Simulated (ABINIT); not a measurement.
# SnSeS (P1) in ABINIT: single point with PBEsol

Aim: the single point of SnSeS with PBEsol.

Everything below comes from runs of ABINIT 10.8.3 (patched build). Logs are shortened: lines on timing, memory, paths and dates and some standing lists are left out, and cuts for length are marked. The log counts tension as positive stress, the text compression.

## (1) The cell of the first run

The typed cell holds 3 atoms: a = 3.760 Å, b = 3.760 Å, c = 6.364 Å, α = 90.00°, β = 90.00°, γ = 120.00°.

The cell comes from a database or a generator and needn't be the stable form of this composition.

## (2) Single point, PBEsol (atoms moved at random, drawn with an rms of 0.05 Å)

run.abi reads:

```
pp_dirpath "./"
pseudos "Sn.upf, Se.upf, S.upf"

acell 3.76020271 3.76020271 6.36402501 Angstrom
rprim
     1.0000000000     0.0000000000     0.0000000000
    -0.5000000000     0.8660254038     0.0000000000
     0.0000000000     0.0000000000     1.0000000000
ntypat 3
znucl 50 34 16
natom 3
typat 1 2 3
xred
     0.3249220000     0.6488380000     0.0049950000
     0.0025770000     0.0064150000     0.7580380000
     0.6596950000     0.3278400000     0.2348170000
chkprim 0
chksymtnons 0
tolsym 1.0e-6

ecut 43.0

kptopt 1
ngkpt 8 8 4
nshiftk 1
shiftk 0.0 0.0 0.0

ixc -116133

nband 22
occopt 3
tsmear 0.00183747

nstep 100
tolvrs 1.0e-10

iomode 3
prtwf 0
prteig 0
prtebands 0
enunit 1
prtden 1
prtvha 1
prtvclmb 1
prtpot 1
prtelf 1
```

Potentials or basis: PseudoDojo NC SR PBEsol v0.4.1 standard.

Launch:

```sh
abinit run.abi > log 2>&1
```

run.abo:

```text
.Version 10.8.3 of ABINIT
 Symmetries : space group P1 (#  1); Bravais aP (primitive triclinic)
================================================================================
 Values of the parameters that define the memory need of the present run
     intxc =       0    ionmov =       0      iscf =       7    lmnmax =       6
     lnmax =       6     mgfft =      72  mpssoang =       3    mqgrid =    3551
     natom =       3  nloc_mem =       1    nspden =       1   nspinor =       1
    nsppol =       1      nsym =       1    n1xccc =    2501    ntypat =       3
    occopt =       3   xclevel =       2
       mpw =        7134          nfft =      145800          nkpt =         132
================================================================================
================================================================================

--------------------------------------------------------------------------------
------------- Echo of variables that govern the present computation ------------
--------------------------------------------------------------------------------
 -outvars: echo values of preprocessed input variables --------
            acell      7.1057532998E+00  7.1057532998E+00  1.2026264327E+01 Bohr
              amu      1.18710000E+02  7.89600000E+01  3.20660000E+01
          chkprim           0
      chksymtnons           0
             ecut      4.30000000E+01 Hartree
           enunit           1
                       outvar_i_n : Printing only first  50 k-points.
              ixc     -116133
                       outvar_i_n : Printing only first  50 k-points.
         kptrlatt        8    0    0      0    8    0      0    0    4
          kptrlen      4.81050573E+01
            natom           3
            nband          22
            ngfft          45      45      72
             nkpt         132
            nstep         100
             nsym           1
           ntypat           3
                       prtocc : prtvol=0, do not print more k-points.
           occopt           3
        prtebands           0
           prteig           0
           prtelf           1
           prtpot           1
         prtvclmb           1
           prtvha           1
            prtwf           0
            rprim      1.0000000000E+00  0.0000000000E+00  0.0000000000E+00
                      -5.0000000000E-01  8.6602540380E-01  0.0000000000E+00
                       0.0000000000E+00  0.0000000000E+00  1.0000000000E+00
          spgroup           1
           tolsym      1.00000000E-06
           tolvrs      1.00000000E-10
           tsmear      1.83747000E-03 Hartree
            typat      1  2  3
                       outvars : Printing only first  50 k-points.
           xangst      1.8913819631E-03  2.1128962228E+00  3.1788304925E-02
                      -2.3708078087E-03  2.0890005316E-02  4.8241727905E+00
                       1.8642144986E+00  1.0675883621E+00  1.4943812608E+00
            xcart      3.5741939098E-03  3.9927951935E+00  6.0071190315E-02
                      -4.4801774555E-03  3.9476388816E-02  9.1163653582E+00
                       3.5228548422E+00  2.0174496195E+00  2.8239713106E+00
             xred      3.2492200000E-01  6.4883800000E-01  4.9950000000E-03
                       2.5770000000E-03  6.4150000000E-03  7.5803800000E-01
                       6.5969500000E-01  3.2784000000E-01  2.3481700000E-01
            znucl       50.00000   34.00000   16.00000

================================================================================

 chkinp: Checking input parameters for consistency.

================================================================================
== DATASET  1 ==================================================================

--- !DatasetInfo
iteration_state: {dtset: 1, }
dimensions: {natom: 3, nkpt: 132, mband: 22, nsppol: 1, nspinor: 1, nspden: 1, mpw: 7134, }
cutoff_energies: {ecut:  43.0, pawecutdg:  -1.0, }
electrons: {nelect:   3.60000000E+01, charge:   0.00000000E+00, occopt:   3.00000000E+00, tsmear:   1.83747000E-03, }
meta: {optdriver: 0, ionmov: 0, optcell: 0, iscf: 7, paral_kgb: 0, }
...

 Real(R)+Recip(G) space primitive vectors, cartesian coordinates (Bohr,Bohr^-1):
 R(1)=  7.1057533  0.0000000  0.0000000  G(1)=  0.1407310  0.0812511  0.0000000
 R(2)= -3.5528766  6.1537629  0.0000000  G(2)=  0.0000000  0.1625022  0.0000000
 R(3)=  0.0000000  0.0000000 12.0262643  G(3)=  0.0000000  0.0000000  0.0831513
 Unit cell volume ucvol=  5.2587391E+02 bohr^3
 Angles (23,13,12)=  9.00000000E+01  9.00000000E+01  1.20000000E+02 degrees

 getcut: wavevector=  0.0000  0.0000  0.0000  ngfft=  45  45  72
[... 46 lines left out ...]

 Compute kinetic energy density

 Compute gradient of the electron density
 Electron Localization Function (ELF) [min:0;max:1]
)     Maximum=    9.3195E-01  at reduced coord.    0.6667    0.3333    0.3611
)     Minimum=    3.6844E-08  at reduced coord.    0.0000    0.0000    0.7639
   Integrated=    1.7095E+02

--------------------------------------------------------------------------------
 End of ELF section

 Cartesian components of stress tensor (hartree/bohr^3)
  sigma(1 1)=  3.10534207E-05  sigma(3 2)= -2.53201579E-05
  sigma(2 2)=  1.29247826E-05  sigma(3 1)= -5.58346486E-06
  sigma(3 3)= -9.82659325E-06  sigma(2 1)=  1.50622984E-08

--- !ResultsGS
iteration_state: {dtset: 1, }
comment   : Summary of ground state results
lattice_vectors:
- [  7.1057533,   0.0000000,   0.0000000, ]
- [ -3.5528766,   6.1537629,   0.0000000, ]
- [  0.0000000,   0.0000000,  12.0262643, ]
lattice_lengths: [   7.10575,    7.10575,   12.02626, ]
lattice_angles: [ 90.000,  90.000, 120.000, ] # degrees, (23, 13, 12)
lattice_volume:   5.2587391E+02
convergence: {deltae: -3.212E-12, res2:  1.039E-11, residm:  1.775E-04, diffor: null, }
etotal    :  -2.10795217E+02
entropy   :   0.00000000E+00
fermie    :   1.27421250E-01
cartesian_stress_tensor: # hartree/bohr^3
- [  3.10534207E-05,   1.50622984E-08,  -5.58346486E-06, ]
- [  1.50622984E-08,   1.29247826E-05,  -2.53201579E-05, ]
- [ -5.58346486E-06,  -2.53201579E-05,  -9.82659325E-06, ]
pressure_GPa:  -3.3493E-01
xred      :
- [  3.2492E-01,   6.4884E-01,   4.9950E-03, Sn]
- [  2.5770E-03,   6.4150E-03,   7.5804E-01, Se]
- [  6.5970E-01,   3.2784E-01,   2.3482E-01,  S]
cartesian_forces: # hartree/bohr
- [ -1.18375590E-03,   7.40129837E-03,   6.26665072E-03, ]
- [  2.01927800E-05,  -6.03012599E-03,  -5.32462172E-03, ]
- [  1.16356312E-03,  -1.37117237E-03,  -9.42028998E-04, ]
force_length_stats: {min:   2.03012597E-03, max:   9.76992358E-03, mean:   6.61485904E-03, }
...

 Integrated electronic density in atomic spheres:
 ------------------------------------------------
 Atom  Sphere_radius  Integrated_density
    1        2.00000         10.47617065
    2        2.00000         13.23803018
    3        2.00000          3.83862504
================================================================================

 ----iterations are completed or convergence reached----

 Mean square residual over all n,k,spin=   31.948E-08; max=  17.747E-05
 reduced coordinates (array xred) for    3 atoms
       0.324922000000      0.648838000000      0.004995000000
       0.002577000000      0.006415000000      0.758038000000
       0.659695000000      0.327840000000      0.234817000000
 rms dE/dt=  3.9530E-02; max dE/dt=  6.4039E-02; dE/dt below (all hartree)
    1       0.008411206818     -0.049749162157     -0.075360762309
    2      -0.000143755455      0.037182119520      0.064038943924
    3      -0.008268262988      0.012574277485      0.011332725403

 cartesian coordinates (angstrom) at end:
    1      0.00189138196313     2.11289622278976     0.03178830492495
    2     -0.00237080780866     0.02089000531596     4.82417279053038
    3      1.86421449855025     1.06758836208637     1.49438126077317

 cartesian forces (hartree/bohr) at end:
    1     -0.00118375589536     0.00740129836813     0.00626665071796
    2      0.00002019278000    -0.00603012599394    -0.00532462172028
    3      0.00116356311536    -0.00137117237419    -0.00094202899767
 frms,max,avg= 4.2724862E-03 7.4012984E-03   3.807E-08 -3.699E-07 -3.023E-07 h/b

 cartesian forces (eV/Angstrom) at end:
    1     -0.06087117556788     0.38059006435648     0.32224413628781
    2      0.00103835449616    -0.31008154596145    -0.27380305757191
    3      0.05983282107172    -0.07050851839503    -0.04844107871590
 frms,max,avg= 2.1970007E-01 3.8059006E-01   1.958E-06 -1.902E-05 -1.555E-05 e/A
 length scales=  7.105753299796  7.105753299796 12.026264327328 bohr
              =  3.760202710000  3.760202710000  6.364025010000 angstroms
 Fermi (or HOMO) energy (eV) =   3.46731   Average Vxc (eV)=  -9.67393
 Eigenvalues (   eV  ) for nkpt= 132  k points:
 kpt#   1, nband= 22, wtk=  0.00391, kpt=  0.0000  0.0000  0.0000 (reduced coord)
 -43.71840  -43.71461  -43.68538  -43.66248  -43.65653  -18.07906  -18.07220  -18.03844
 -18.02029  -18.02024  -10.73253   -8.98148   -2.72922    2.07810    2.17990    2.67122
   2.79904    2.97658    4.26027    6.17287    7.76345    7.91391
 prteigrs : prtvol=0 or 1, do not print more k-points.

--- !EnergyTerms
iteration_state     : {dtset: 1, }
comment             : Components of total free energy in Hartree
kinetic             :  1.29380415405277E+02
hartree             :  7.20169309932606E+01
xc                  : -4.89562266722248E+01
Ewald energy        : -1.03266792943552E+02
psp_core            :  4.81549613137170E+00
local_psp           : -1.91393931491124E+02
non_local_psp       : -7.33911085966434E+01
internal            : -2.10795217173635E+02
'-kT*entropy'       : -3.06395784309831E-07
total_energy        : -2.10795217480031E+02
total_energy_eV     : -5.73603008165468E+03
band_energy         : -2.38902961056568E+01
...

 Cartesian components of stress tensor (hartree/bohr^3)
  sigma(1 1)=  3.10534207E-05  sigma(3 2)= -2.53201579E-05
  sigma(2 2)=  1.29247826E-05  sigma(3 1)= -5.58346486E-06
  sigma(3 3)= -9.82659325E-06  sigma(2 1)=  1.50622984E-08

-Cartesian components of stress tensor (GPa)         [Pressure= -3.3493E-01 GPa]
- sigma(1 1)=  9.13623178E-01  sigma(3 2)= -7.44944763E-01
- sigma(2 2)=  3.80260234E-01  sigma(3 1)= -1.64271208E-01
- sigma(3 3)= -2.89108355E-01  sigma(2 1)=  4.43148119E-04

== END DATASET(S) ==============================================================
================================================================================

 -outvars: echo values of variables after computation  --------
            acell      7.1057532998E+00  7.1057532998E+00  1.2026264327E+01 Bohr
           etotal     -2.1079521748E+02
            fcart     -1.1837558954E-03  7.4012983681E-03  6.2666507180E-03
                       2.0192779995E-05 -6.0301259939E-03 -5.3246217203E-03
                       1.1635631154E-03 -1.3711723742E-03 -9.4202899767E-04
            rprim      1.0000000000E+00  0.0000000000E+00  0.0000000000E+00
                      -5.0000000000E-01  8.6602540380E-01  0.0000000000E+00
                       0.0000000000E+00  0.0000000000E+00  1.0000000000E+00
           strten      3.1053420655E-05  1.2924782650E-05 -9.8265932480E-06
                      -2.5320157861E-05 -5.5834648634E-06  1.5062298408E-08
           xangst      1.8913819631E-03  2.1128962228E+00  3.1788304925E-02
                      -2.3708078087E-03  2.0890005316E-02  4.8241727905E+00
                       1.8642144986E+00  1.0675883621E+00  1.4943812608E+00
             xred      3.2492200000E-01  6.4883800000E-01  4.9950000000E-03
                       2.5770000000E-03  6.4150000000E-03  7.5803800000E-01
                       6.5969500000E-01  3.2784000000E-01  2.3481700000E-01
 Calculation completed.
```

It took 14 min on 1 thread of Arm Neoverse V2, shared host; peak memory 0.4 GiB.

Results:

| Property | Result |
| --- | --- |
| Free energy | -5736.0301 eV |
| Pressure | -0.3 GPa |
| Largest force | 0.502 eV/Å |
| Band gap on the k mesh | 0.86 eV, indirect (least direct gap 1.28 eV) |
| Valence electrons inside the program's atomic spheres | Sn 10.48; Se 13.24; S 3.84 |

Forces on the atoms (eV/Å):
```
Sn  -0.061  0.381  0.322
Se   0.001 -0.310 -0.274
S    0.060 -0.071 -0.048
```

Levels at points of the mesh, in eV from the valence-band top:
| k point | band 16 | band 17 | band 18 | band 19 | band 20 | band 21 |
| --- | --- | --- | --- | --- | --- | --- |
| (0.00, 0.00, 0.00) | -0.35 | -0.22 | -0.04 | 1.24 | 3.16 | 4.75 |
| (0.50, 0.00, 0.00) | -2.55 | -1.04 | -0.38 | 1.13 | 3.98 | 5.60 |
| (0.00, 0.50, 0.00) | -2.55 | -0.93 | -0.35 | 1.11 | 3.98 | 5.57 |
| (0.50, 0.50, 0.00) | -2.53 | -1.01 | -0.38 | 1.13 | 3.98 | 5.59 |
| (0.00, 0.00, 0.50) | -0.86 | -0.18 | 0.00 | 2.29 | 3.16 | 4.60 |
| (0.50, 0.00, 0.50) | -2.02 | -0.76 | -0.59 | 0.86 | 4.25 | 5.05 |
| (0.00, 0.50, 0.50) | -2.09 | -0.78 | -0.56 | 0.94 | 4.35 | 5.10 |
| (0.50, 0.50, 0.50) | -2.04 | -0.77 | -0.58 | 0.89 | 4.28 | 5.07 |

Caveat: spin-orbit coupling is left out, which moves the levels of the heavy elements.
